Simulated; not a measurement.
**What moves the field gradients of LaC6N9?**

Cell of run 1: a Materials Project structure (computed, not necessarily an observed phase).

```cif
data_LaC6N9
_symmetry_space_group_name_H-M 'Cmcm'
_symmetry_Int_Tables_number 63
_cell_length_a 7.9737
_cell_length_b 11.6931
_cell_length_c 10.3524
_cell_angle_alpha 90.000
_cell_angle_beta 90.000
_cell_angle_gamma 90.000
loop_
_atom_site_label
_atom_site_type_symbol
_atom_site_symmetry_multiplicity
_atom_site_Wyckoff_symbol
_atom_site_fract_x
_atom_site_fract_y
_atom_site_fract_z
La La 4 c 0.5000 0.7846 0.2500
C3 C 8 g 0.6412 0.9156 0.7500
C4 C 16 h 0.6419 0.6451 0.9491
N15 N 16 h 0.2757 0.1360 0.9039
N17 N 4 c 0.5000 0.9709 0.7500
N19 N 8 g 0.7730 0.8719 0.7500
N23 N 8 f 0.5000 0.3409 0.5085
```

One atom of each set is listed; the run and its k-mesh use a cell of 32 atoms with edges of 7.08, 7.08, 10.35 Å.

All runs are DFT with the program (plane waves and PAW, scalar-relativistic unless spin–orbit coupling is named, Γ-centred meshes, Fermi–Dirac smearing where given) in this cell.

Run 1: PBE, atoms as given; 420 eV, 4×4×3 k-points, smearing 0.02 eV.
Run 2: r2SCAN, atoms as given; 500 eV, 4×4×3 k-points, smearing 0.02 eV.
Run 3: PBE with spin–orbit coupling, atoms as given; 420 eV, 4×4×3 k-points, smearing 0.02 eV.

| run | La V_zz (η) | C3 V_zz (η) | C4 V_zz (η) | N17 V_zz (η) | N23 V_zz (η) |
| --- | --- | --- | --- | --- | --- |
| 1 | -10.76 (0.31) | -2.37 (0.24) | -2.37 (0.15) | 7.67 (0.57) | 7.57 (0.52) |
| 2 | -10.96 (0.30) | -2.78 (0.19) | -2.77 (0.11) | 7.94 (0.58) | 7.83 (0.53) |
| 3 | ? | ? | ? | ? | ? |

V_zz in 10²¹ V/m²; 5 of the 7 sets of like atoms are followed.

(1) Estimate the row of run 3.

Answers

(1) La: -10.80 (0.30); C3: -2.37 (0.24); C4: -2.37 (0.15); N17: 7.67 (0.57); N23: 7.57 (0.52). It lies nearest to run 1, from whose tensors on these sites it differs by 0.04 at most (largest principal value of the difference, on La). Taken one at a time, the functional (r2SCAN with its higher cutoff) moves the tensors on these sites by up to 0.41 (largest principal value of the change, on C3), spin–orbit coupling by 0.04 (La).

In runs 1, 2, 3 the atoms aren't at the calculated equilibrium (largest force 0.44, 0.47, 0.44 eV/Å).

Time and hardware: 3 timed runs behind this (inputs of 32 atoms) took 1.9 to 31 min of wall time each, on one thread of Arm Neoverse V1. Launch command: `dft run input.yaml --threads 1 --pin off --max-ram 3072MiB --backend cpu --events-out ev --progress --plain --runs-dir out`. The hosts were shared, so the times are rough. The program was a development build.
